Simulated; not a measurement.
# ZrS2: the cost of one run

Computed with an electronic-structure code (DFT PBEsol, scalar-relativistic, plane waves, PAW, unless a step's input says otherwise).

**1. Starting point**

It takes space group P-3m1 (No. 164, trigonal). The conventional cell has a = 3.630 Å, b = 3.630 Å, c = 5.850 Å, α = 90.00°, β = 90.00°, γ = 120.00°. Around Zr (site symmetry -3m) lie 6 S at 2.55 Å. S (site symmetry 3m) has 3 Zr at 2.55 Å as nearest neighbours.

Coordinates:

```
Zr S
1.0
    -3.63000    0.00000    5.85000
     3.63000    6.28734    0.00000
    -5.44500    3.14367   -5.85000
Zr S
6 12
Direct
  0.66667 0.16667 0.66667
  0.00000 0.00000 0.00000
  0.33333 0.33333 0.33333
  0.66667 0.66667 0.66667
  0.00000 0.50000 0.00000
  0.33333 0.83333 0.33333
  0.94391 0.48598 0.69471
  0.27724 0.31931 0.02804
  0.61058 0.65264 0.36138
  0.94391 0.98598 0.69471
  0.27724 0.81931 0.02804
  0.61058 0.15264 0.36138
  0.05609 0.51402 0.30529
  0.38942 0.34736 0.63862
  0.72276 0.68069 0.97196
  0.05609 0.01402 0.30529
  0.38942 0.84736 0.63862
  0.72276 0.18069 0.97196
```

The cell is taken as given, not relaxed at this level.

**2. Reference: the perfect supercell**

The input, input.yaml:

```yaml
crystal:
  lattice:
    - [-3.6299990406, 0.0, 5.85]
    - [3.6299990406, 6.2873427697, 0.0]
    - [-5.4449985608, 3.1436713848, -5.85]
  atoms:
    - { symbol: Zr, position: [0.6666666667, 0.1666666667, 0.6666666667] }
    - { symbol: Zr, position: [0.0, 0.0, 0.0] }
    - { symbol: Zr, position: [0.3333333333, 0.3333333333, 0.3333333333] }
    - { symbol: Zr, position: [0.6666666667, 0.6666666667, 0.6666666667] }
    - { symbol: Zr, position: [0.0, 0.5, 0.0] }
    - { symbol: Zr, position: [0.3333333333, 0.8333333333, 0.3333333333] }
    - { symbol: S, position: [0.9439111111, 0.4859777778, 0.6947111111] }
    - { symbol: S, position: [0.2772444444, 0.3193111111, 0.0280444444] }
    - { symbol: S, position: [0.6105777778, 0.6526444444, 0.3613777778] }
    - { symbol: S, position: [0.9439111111, 0.9859777778, 0.6947111111] }
    - { symbol: S, position: [0.2772444444, 0.8193111111, 0.0280444444] }
    - { symbol: S, position: [0.6105777778, 0.1526444444, 0.3613777778] }
    - { symbol: S, position: [0.0560888889, 0.5140222222, 0.3052888889] }
    - { symbol: S, position: [0.3894222222, 0.3473555556, 0.6386222222] }
    - { symbol: S, position: [0.7227555556, 0.6806888889, 0.9719555556] }
    - { symbol: S, position: [0.0560888889, 0.0140222222, 0.3052888889] }
    - { symbol: S, position: [0.3894222222, 0.8473555556, 0.6386222222] }
    - { symbol: S, position: [0.7227555556, 0.1806888889, 0.9719555556] }
  symmetry: { detect: false }
basis:
  ecutwfc: 420
kpoints:
  mp_grid: { grid: [2, 2, 2], shift: [0.5, 0.5, 0.5] }
hamiltonian:
  xc: pbesol
scf:
  occupations: { method: gaussian, width: 0.1 }
output:
  forces: true
  stress: true
  eigenvalues: true
```

The run is started by

```
dft run input.yaml --threads 4 --pin off --max-ram 5120MiB --backend cpu --events-out ev --progress --plain --runs-dir out
```

Q: Estimate wall time and peak memory on 4 threads of an x86-64 CPU, shared host.

About 2.5 s, with a peak of 0.94 GiB.
